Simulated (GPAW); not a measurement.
# MgB2 (P6/mmm) in GPAW: further runs, part 2 of 3

GPAW 26.7.0. Earlier steps stand in the parts before.

## Step 3: Relaxation of cell and atoms, BLYP+D3(BJ), target pressure 1 GPa, at which the enthalpy is minimised

run.py

```python
from ase import Atoms
from ase.calculators.mixing import SumCalculator
from ase.filters import FrechetCellFilter
from ase.io import write
from ase.optimize import FIRE
from ase.units import GPa
from dftd3.ase import DFTD3
from gpaw import GPAW, PW, setup_paths

setup_paths.insert(0, '.')

atoms = Atoms(['Mg', 'B', 'B'],
              cell=[[3.085, 0.0, 0.0],
                    [-1.5425, 2.6716883707, 0.0],
                    [0.0, 0.0, 3.523]],
              scaled_positions=[[0.0, 0.0, 0.0],
                                [0.6666666667, 0.3333333333, 0.5],
                                [0.3333333333, 0.6666666667, 0.5]],
              pbc=True)

calc = GPAW(mode=PW(800),
            xc='BLYP',
            kpts={'size': (10, 10, 8), 'gamma': True},
            occupations={'name': 'fermi-dirac', 'width': 0.05},
            nbands=17,
            convergence={'density': 1e-05, 'forces': 0.0001},
            eigensolver='davidson',
            maxiter=150,
            txt='gpaw.txt')
atoms.calc = SumCalculator([calc, DFTD3(method='blyp', damping='d3bj')])
opt = FIRE(FrechetCellFilter(atoms, scalar_pressure=1 * GPa), trajectory='relax.traj', logfile='-')
done = opt.run(fmax=0.01, steps=40)
calc.write('gs.gpw')
write('result.traj', atoms)
print('Converged:', done)
print('Cell:', atoms.cell.cellpar().round(4))
print('Volume:', round(atoms.get_volume(), 4))
print(atoms.get_scaled_positions().round(5))
```

Potentials or basis: PAW data sets generated in the run's folder for this functional, pw.

Started as:

```console
> gpaw-setup -f BLYP B Mg
> OMP_NUM_THREADS=1 python run.py
```

gpaw.txt:

```text
__  _  _
 | _ |_)|_||  |
 |__||  | ||/\| - 26.7.0

Input parameters:
  mode=PW(ecut=800.0),
  convergence={'density': 1e-05, 'forces': 0.0001},
  eigensolver=Davidson(niter=2),
  kpts=MonkhorstPack(size=(10, 10, 8), gamma=True),
  maxiter=150,
  nbands=17,
  occupations=Occupations(name='fermi-dirac', width=0.05),
  xc=XC(name='BLYP')

Diagonalizing LCAO Hamiltonian
Converting LCAO to pw mode

         B  B

       Mg

Atoms  # Å, Bohr magnetons
|   | symbol |         x |        y |        z |    initial magnetic moments |
|---|--------|-----------|----------|----------|-----------------------------|
| 0 |     Mg |  0.000000 | 0.000000 | 0.000000 | ( 0.0000,  0.0000,  0.0000) |
| 1 |      B |  1.542500 | 0.890563 | 1.761500 | ( 0.0000,  0.0000,  0.0000) |
| 2 |      B | -0.000000 | 1.781126 | 1.761500 | ( 0.0000,  0.0000,  0.0000) |

Unit cell  # Å
| periodic |         x |        y |        z |  lengths |     angles |
|----------|-----------|----------|----------|----------|------------|
|      yes |  3.085000 | 0.000000 | 0.000000 | 3.085000 |  90.000000 |
|      yes | -1.542500 | 2.671688 | 0.000000 | 3.085000 |  90.000000 |
|      yes |  0.000000 | 0.000000 | 3.523000 | 3.523000 | 120.000000 |

Number of symmetries: 24
Symmetry operations  # r_c * U_cc + t_c -> r_c
|    | kind |            matrix            |
|----|------|------------------------------|
|  0 |  σ   |  1, 1, 0,  0,-1, 0,  0, 0, 1 |
|  1 |  C2  |  1, 1, 0,  0,-1, 0,  0, 0,-1 |
|  2 |  C6  |  1, 1, 0, -1, 0, 0,  0, 0, 1 |
|  3 |  S6  |  1, 1, 0, -1, 0, 0,  0, 0,-1 |
|  4 |  E   |  1, 0, 0,  0, 1, 0,  0, 0, 1 |
|  5 |  σ   |  1, 0, 0,  0, 1, 0,  0, 0,-1 |
|  6 |  σ   |  1, 0, 0, -1,-1, 0,  0, 0, 1 |
|  7 |  C2  |  1, 0, 0, -1,-1, 0,  0, 0,-1 |
|  8 |  σ   |  0, 1, 0,  1, 0, 0,  0, 0, 1 |
[... 148 lines left out ...]
SCF iterations
|iter     | |      energy | eigst |  dens |force |
|---------|-|-------------|-------|-------|------|
|iter:   1| |  -15.026443 | +0.00 |       |      |
|iter:   2| |  -14.717339 | -1.13 | -0.91 |      |
|iter:   3| |  -13.305774 | -1.22 | -0.95 |      |
|iter:   4| |  -13.305260 | -3.25 | -1.74 |      |
|iter:   5| |  -13.309010c| -3.65 | -2.03 |      |
|iter:   6| |  -13.309004c| -5.12 | -3.08 |      |
|iter:   7| |  -13.309010c| -6.20 | -3.60 |      |
|iter:   8| |  -13.309010c| -7.50c| -4.26 |      |
|iter:   9| |  -13.309010c| -8.69c| -4.95 |      |
|iter:  10| |  -13.309010c| -9.51c| -5.48c|      |
|iter:  11| |  -13.309010c|-10.69c| -6.60c|-16.30c|
[... 485 lines left out ...]
SCF iterations
|iter     | |      energy | eigst |  dens |force |
|---------|-|-------------|-------|-------|------|
|iter:   1| |  -13.301428 |       |       |      |
|iter:   2| |  -13.301384 | -4.34 | -2.59 |      |
|iter:   3| |  -13.301139c| -4.71 | -2.62 |      |
|iter:   4| |  -13.301099c| -5.99 | -3.51 |      |
|iter:   5| |  -13.301100c| -6.50 | -3.94 |      |
|iter:   6| |  -13.301100c| -7.28 | -4.39 |      |
|iter:   7| |  -13.301100c| -8.36c| -5.21c|      |
|iter:   8| |  -13.301100c| -9.69c| -5.91c|-16.32c|

Converged in 8 steps
Energy contributions relative to reference atoms: (reference = -6794.644082)

Energy contributions:
  Kinetic:          12.432546
  Coulomb:          -7.721198
  Zero:             -0.072530
  External:          0.000000
  Xc:              -17.936920
  Entropy:          -0.005997
  Spinorbit:         0.000000
  ----------------------------
  Free energy:     -13.304099
  Extrapolated:    -13.301100
[... 222 lines left out ...]
SCF iterations
|iter     | |      energy | eigst |  dens |force |
|---------|-|-------------|-------|-------|------|
|iter:   1| |  -13.286021 |       |       |      |
|iter:   2| |  -13.285930 | -4.07 | -2.44 |      |
|iter:   3| |  -13.285438c| -4.42 | -2.47 |      |
|iter:   4| |  -13.285363c| -5.71 | -3.36 |      |
|iter:   5| |  -13.285364c| -6.21 | -3.80 |      |
|iter:   6| |  -13.285365c| -7.00 | -4.25 |      |
|iter:   7| |  -13.285365c| -8.10c| -5.08c|      |
|iter:   8| |  -13.285365c| -9.44c| -5.77c|-16.48c|

Converged in 8 steps
Energy contributions relative to reference atoms: (reference = -6794.644082)

Energy contributions:
  Kinetic:          14.031949
  Coulomb:          -8.907849
  Zero:             -0.073384
  External:          0.000000
  Xc:              -18.333055
  Entropy:          -0.006051
  Spinorbit:         0.000000
  ----------------------------
  Free energy:     -13.288390
  Extrapolated:    -13.285365
[... 222 lines left out ...]
SCF iterations
|iter     | |      energy | eigst |  dens |force |
|---------|-|-------------|-------|-------|------|
|iter:   1| |  -13.256609 |       |       |      |
|iter:   2| |  -13.256467 | -3.93 | -2.36 |      |
|iter:   3| |  -13.255723c| -4.27 | -2.39 |      |
|iter:   4| |  -13.255619c| -5.56 | -3.28 |      |
|iter:   5| |  -13.255620c| -6.04 | -3.71 |      |
|iter:   6| |  -13.255620c| -6.83 | -4.17 |      |
|iter:   7| |  -13.255620c| -7.98c| -5.02c|      |
|iter:   8| |  -13.255620c| -9.32c| -5.70c|-16.48c|

Converged in 8 steps
Energy contributions relative to reference atoms: (reference = -6794.644082)

Energy contributions:
  Kinetic:          15.980438
  Coulomb:         -10.349105
  Zero:             -0.074460
  External:          0.000000
  Xc:              -18.809450
  Entropy:          -0.006088
  Spinorbit:         0.000000
  ----------------------------
  Free energy:     -13.258665
  Extrapolated:    -13.255620
[... 222 lines left out ...]
SCF iterations
|iter     | |      energy | eigst |  dens |force |
|---------|-|-------------|-------|-------|------|
|iter:   1| |  -13.212353 |       |       |      |
|iter:   2| |  -13.212160 | -3.86 | -2.32 |      |
|iter:   3| |  -13.211200c| -4.20 | -2.34 |      |
|iter:   4| |  -13.211072c| -5.49 | -3.23 |      |
|iter:   5| |  -13.211073c| -5.98 | -3.67 |      |
|iter:   6| |  -13.211074c| -6.73 | -4.12 |      |
|iter:   7| |  -13.211074c| -7.97c| -5.02c|      |
|iter:   8| |  -13.211074c| -9.25c| -5.62c|-16.10c|

Converged in 8 steps
Energy contributions relative to reference atoms: (reference = -6794.644082)

Energy contributions:
  Kinetic:          18.087811
  Coulomb:         -11.902591
  Zero:             -0.075707
  External:          0.000000
  Xc:              -19.317563
  Entropy:          -0.006049
  Spinorbit:         0.000000
  ----------------------------
  Free energy:     -13.214098
  Extrapolated:    -13.211074
[... 27 lines left out ...]
Stress tensor  # eV/Ang^3
|         x |         y |         z |
|-----------|-----------|-----------|
| -0.095523 |  0.000000 |  0.000000 |
|  0.000000 | -0.095523 |  0.000000 |
|  0.000000 |  0.000000 | -0.071817 |

Forces  # eV/Ang
|        x |       y |       z |
|----------|---------|---------|
|  0.00000 | 0.00000 | 0.00000 |  # Mg   0
|  0.00000 | 0.00000 | 0.00000 |  # B    1
| -0.00000 | 0.00000 | 0.00000 |  # B    2

Interpolating wave functions to new cell
[... 1712 lines left out ...]
Stress tensor  # eV/Ang^3
|         x |         y |         z |
|-----------|-----------|-----------|
| -0.087644 |  0.000000 |  0.000000 |
|  0.000000 | -0.087644 |  0.000000 |
|  0.000000 |  0.000000 | -0.073139 |

Forces  # eV/Ang
|        x |       y |       z |
|----------|---------|---------|
|  0.00000 | 0.00000 | 0.00000 |  # Mg   0
| -0.00000 | 0.00000 | 0.00000 |  # B    1
|  0.00000 | 0.00000 | 0.00000 |  # B    2

Interpolating wave functions to new cell
[... 479 lines left out ...]
Stress tensor  # eV/Ang^3
|         x |         y |         z |
|-----------|-----------|-----------|
| -0.083206 |  0.000000 |  0.000000 |
|  0.000000 | -0.083206 |  0.000000 |
|  0.000000 |  0.000000 | -0.074661 |

Forces  # eV/Ang
|        x |       y |       z |
|----------|---------|---------|
|  0.00000 | 0.00000 | 0.00000 |  # Mg   0
| -0.00000 | 0.00000 | 0.00000 |  # B    1
|  0.00000 | 0.00000 | 0.00000 |  # B    2

Interpolating wave functions to new cell
[... 232 lines left out ...]
Stress tensor  # eV/Ang^3
|         x |         y |         z |
|-----------|-----------|-----------|
| -0.080732 |  0.000000 |  0.000000 |
|  0.000000 | -0.080732 |  0.000000 |
|  0.000000 |  0.000000 | -0.075993 |

Forces  # eV/Ang
|       x |        y |       z |
|---------|----------|---------|
| 0.00000 | -0.00000 | 0.00000 |  # Mg   0
| 0.00000 |  0.00000 | 0.00000 |  # B    1
| 0.00000 | -0.00000 | 0.00000 |  # B    2

Interpolating wave functions to new cell
[... 546 lines left out ...]
  Monkhorst-Pack size: [10, 10, 8]
  Monkhorst-Pack shift: [0.05, 0.05, 0.0625]

K-points  # in reciprocal-cell coordinates
|     |        
[... cut ...]
nvalues  # (at kpt = [0.000, 0.000, 0.000])
| band index |      eig [eV] | occ [0-2] |
|------------|---------------|-----------|
|          0 |       -67.167 |     2.000 |
|          1 |       -34.122 |     2.000 |
|          2 |       -34.122 |     2.000 |
|          3 |       -34.108 |     2.000 |
|          4 |        -4.382 |     2.000 |
|          5 |         5.464 |     2.000 |
|          6 |         8.607 |     0.027 |
|          7 |         8.607 |     0.027 |
|          8 |        10.656 |     0.000 |
|          9 |        14.905 |     0.000 |
|         10 |        14.905 |     0.000 |
|         11 |        17.019 |     0.000 |
|         12 |        18.730 |     0.000 |
|         13 |        21.991 |     0.000 |
|        ... |               |           |
[... 743 lines left out ...]
Stress tensor  # eV/Ang^3
|         x |         y |         z |
|-----------|-----------|-----------|
| -0.078877 |  0.000000 |  0.000000 |
|  0.000000 | -0.078877 |  0.000000 |
|  0.000000 |  0.000000 | -0.081064 |

Forces  # eV/Ang
|       x |        y |       z |
|---------|----------|---------|
| 0.00000 |  0.00000 | 0.00000 |  # Mg   0
| 0.00000 | -0.00000 | 0.00000 |  # B    1
| 0.00000 |  0.00000 | 0.00000 |  # B    2

Interpolating wave functions to new cell
[... 730 lines left out ...]
Forces  # eV/Ang
|        x |        y |       z |
|----------|----------|---------|
| -0.00000 | -0.00000 | 0.00000 |  # Mg   0
| -0.00000 |  0.00000 | 0.00000 |  # B    1
|  0.00000 | -0.00000 | 0.00000 |  # B    2

# Writing to gs.gpw (mode='')
```

Run time: 3.5 min. Hardware: 1 thread of Intel Xeon 6975P-C (Granite Rapids), shared host; peak memory 0.47 GiB.

Results:

| Property | Result |
| --- | --- |
| Free energy | -15.2034 eV |
| Relaxed volume | 8.97 Å³/atom |
| Relaxed cell | a = 3.022 Å, b = 3.022 Å, c = 3.402 Å, α = 90.00°, β = 90.00°, γ = 120.00° |
| Space group after relaxing (to 0.05 Å) | P6/mmm (No. 191) |
| Energy change on relaxing (the enthalpy is what falls) | -19.7 meV/atom |
| Ionic steps | 28 |
| Pressure after relaxing | 0.9 GPa |
| Band gap on the k mesh | none (metal or under the smearing width) |
| Dispersion energy per atom | -0.660 eV |

Stress tensor (GPa, compression positive):
```
0.90 0.00 0.00
0.00 0.90 0.00
0.00 0.00 1.00
```

The path:
```csv
step,energy change (eV),largest force (eV/Å),pressure (GPa),volume (Å³)
1,0.0000,0.0000,-9.66,29.04
2,-0.0105,0.0000,-8.83,28.85
3,-0.0276,0.0000,-7.17,28.50
4,-0.0450,0.0000,-4.73,28.01
5,-0.0556,0.0000,-1.63,27.44
6,-0.0550,0.0000,1.89,26.85
7,-0.0551,0.0000,1.86,26.85
8,-0.0553,0.0000,1.80,26.86
9,-0.0557,0.0000,1.72,26.87
10,-0.0561,0.0000,1.61,26.88
11,-0.0566,0.0000,1.49,26.90
12,-0.0571,0.0000,1.34,26.91
13,-0.0577,0.0000,1.19,26.93
14,-0.0582,0.0000,1.02,26.95
15,-0.0588,0.0000,0.83,26.97
16,-0.0592,0.0000,0.65,26.98
17,-0.0594,0.0000,0.52,26.99
18,-0.0595,0.0000,0.46,26.98
19,-0.0595,0.0000,0.47,26.98
20,-0.0595,0.0000,0.49,26.98
21,-0.0595,0.0000,0.51,26.97
22,-0.0594,0.0000,0.55,26.97
23,-0.0594,0.0000,0.59,26.96
24,-0.0594,0.0000,0.64,26.96
25,-0.0593,0.0000,0.69,26.95
26,-0.0593,0.0000,0.76,26.94
27,-0.0592,0.0000,0.84,26.93
28,-0.0591,0.0000,0.93,26.91
```

Final structure:
```yaml
crystal:
  lattice:
    - [3.02234, 0.00000, 0.00000]
    - [-1.51117, 2.61742, 0.00000]
    - [0.00000, 0.00000, 3.40200]
  atoms:
    - { symbol: Mg, position: [0.00000, 0.00000, 0.00000] }
    - { symbol: B, position: [0.66667, 0.33333, 0.50000] }
    - { symbol: B, position: [0.33333, 0.66667, 0.50000] }
```

Caveat: the real-space grid changes only in steps as the cell moves; pairwise dispersion overbinds metals, which lowers pressure and volume.

## Step 4: Relaxation of cell and atoms, BLYP+D4

Changes to run.py since step 3:

```diff
@@ -4,5 +4,4 @@
 from ase.io import write
-from ase.optimize import FIRE
-from ase.units import GPa
-from dftd3.ase import DFTD3
+from ase.optimize import BFGS
+from dftd4.ase import DFTD4
 from gpaw import GPAW, PW, setup_paths
@@ -29,5 +28,5 @@
             txt='gpaw.txt')
-atoms.calc = SumCalculator([calc, DFTD3(method='blyp', damping='d3bj')])
-opt = FIRE(FrechetCellFilter(atoms, scalar_pressure=1 * GPa), trajectory='relax.traj', logfile='-')
-done = opt.run(fmax=0.01, steps=40)
+atoms.calc = SumCalculator([calc, DFTD4(method='blyp')])
+opt = BFGS(FrechetCellFilter(atoms), trajectory='relax.traj', logfile='-')
+done = opt.run(fmax=0.02, steps=40)
 calc.write('gs.gpw')
```

Started as:

```console
> gpaw-setup -f BLYP B Mg
> OMP_NUM_THREADS=1 python run.py
```

Wall time 2.4 min (1 thread of Intel Xeon 6975P-C (Granite Rapids), shared host); peak memory 0.36 GiB.

It converged, with:

| Property | Result |
| --- | --- |
| Free energy | -14.5799 eV |
| Relaxed volume | 9.19 Å³/atom |
| Relaxed cell | a = 3.047 Å, b = 3.047 Å, c = 3.427 Å, α = 90.00°, β = 90.00°, γ = 120.00° |
| Space group after relaxing (to 0.05 Å) | P6/mmm (No. 191) |
| Energy gained by relaxing | 11.2 meV/atom |
| Ionic steps | 7 |
| Pressure after relaxing | -0.1 GPa |
| Band gap on the k mesh | none (metal or under the smearing width) |
| Dispersion energy per atom | -0.438 eV |

Stress tensor (GPa, compression positive):
```
-0.11  0.00  0.00
 0.00 -0.11  0.00
 0.00  0.00 -0.04
```

The path:
```tsv
step	energy change (eV)	largest force (eV/Å)	pressure (GPa)	volume (Å³)
1	0.0000	0.0000	-7.04	29.04
2	-0.0071	0.0000	-6.23	28.86
3	-0.0306	0.0000	0.39	27.57
4	-0.0311	0.0000	0.13	27.61
5	-0.0330	0.0000	-0.53	27.68
6	-0.0336	0.0000	-0.40	27.62
7	-0.0337	0.0000	-0.09	27.56
```

Final structure:
```xyz
3
Lattice="3.0474 0.0000 0.0000 -1.5237 2.6391 0.0000 0.0000 0.0000 3.4267" Properties=species:S:1:pos:R:3 pbc="T T T"
Mg    0.0000    0.0000    0.0000
B     1.5237    0.8797    1.7134
B     0.0000    1.7594    1.7134
```

Levels at points of the mesh, in eV from the Fermi level:
```tsv
k point	band 5	band 6	band 7	band 8	band 9	band 10	band 11	band 12
(0.00, 0.00, 0.00)	-12.64	-2.88	0.20	0.20	2.21	6.41	6.41	8.38
(0.00, 0.00, 0.50)	-11.25	-7.54	0.61	0.61	6.75	6.76	8.03	10.33
(0.50, 0.00, 0.00)	-8.70	-7.99	-2.34	0.26	3.26	4.07	5.93	7.72
(0.50, 0.00, 0.50)	-7.67	-7.01	-3.63	-2.03	-1.28	6.05	9.15	9.23
(0.50, 0.50, 0.00)	-8.70	-7.99	-2.34	0.26	3.26	4.07	5.93	7.72
(0.50, 0.50, 0.50)	-7.67	-7.01	-3.63	-2.03	-1.28	6.05	9.15	9.23
```

Caveat: the real-space grid changes only in steps as the cell moves; pairwise dispersion overbinds metals, which lowers pressure and volume.

[end of part 2 of 3]
